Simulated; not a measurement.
# Cu3Pt under changes of volume

One of the cells (12.766 Å³/atom); the others are scaled copies at fixed shape and fractional positions:

```xyz
4
Lattice="3.7100 0.0000 0.0000 0.0000 3.7100 0.0000 0.0000 0.0000 3.7100" Properties=species:S:1:pos:R:3 pbc="T T T"
Pt    0.0000    0.0000    0.0000
Cu    1.8550    1.8550    0.0000
Cu    1.8550    0.0000    1.8550
Cu    0.0000    1.8550    1.8550
```

| Quantity | Value |
| --- | --- |
| Program | unnamed code |
| Functional | LDA |
| Potentials or basis | built-in PAW |
| Cutoff | 420 eV (not typed: the program's choice for these potentials) |
| k mesh | 7 × 7 × 7 |
| Occupations | fermi-dirac, width 0.05 eV |
| Spin | no spin polarisation |

| volume (Å³/atom) | energy over the lowest point (meV/atom) | pressure (GPa) |
| --- | --- | --- |
| 12.000 | 0.00 | -0.6 |
| 12.256 | 4.47 | -4.9 |
| 12.511 | ? | ? |
| 12.766 | 31.86 | -12.0 |
| 13.022 | 53.31 | -14.9 |
| 13.277 | 79.07 | -17.4 |
| 13.532 | 108.59 | -19.6 |

Question: What does the run at 12.511 Å³/atom give?

Answer: Energy over the lowest point 15.35 meV/atom; pressure -8.7 GPa.

Worked out: A Birch-Murnaghan fit of order 3 (a polynomial in V^(-2/3)) to the other rows has its minimum at 11.97 Å³/atom, just outside them, with B0 = V·E''(V) = 218 GPa and B' = 5.1. It gives 15.35 meV/atom at 12.511 Å³/atom, against the run's 15.35, and -dE/dV = -8.7 GPa, against -8.7.

Energies are extrapolated to zero smearing.

Caveats: the PAW data sets come from PBE, with cores solved anew for the run's functional, which leaves a small shift of forces and pressure.

Time and hardware: 7 timed runs behind this (LDA single point; inputs of 4 atoms) took 2.5 to 4.6 s of wall time each (median 3.6 s), on one thread of Intel Xeon at 2.3 GHz. Launch command: `dft run input.yaml --threads 1 --pin off --max-ram 3584MiB --backend cpu --events-out ev --progress --plain --runs-dir out`. The hosts were shared, so the times are rough. The program was a development build.
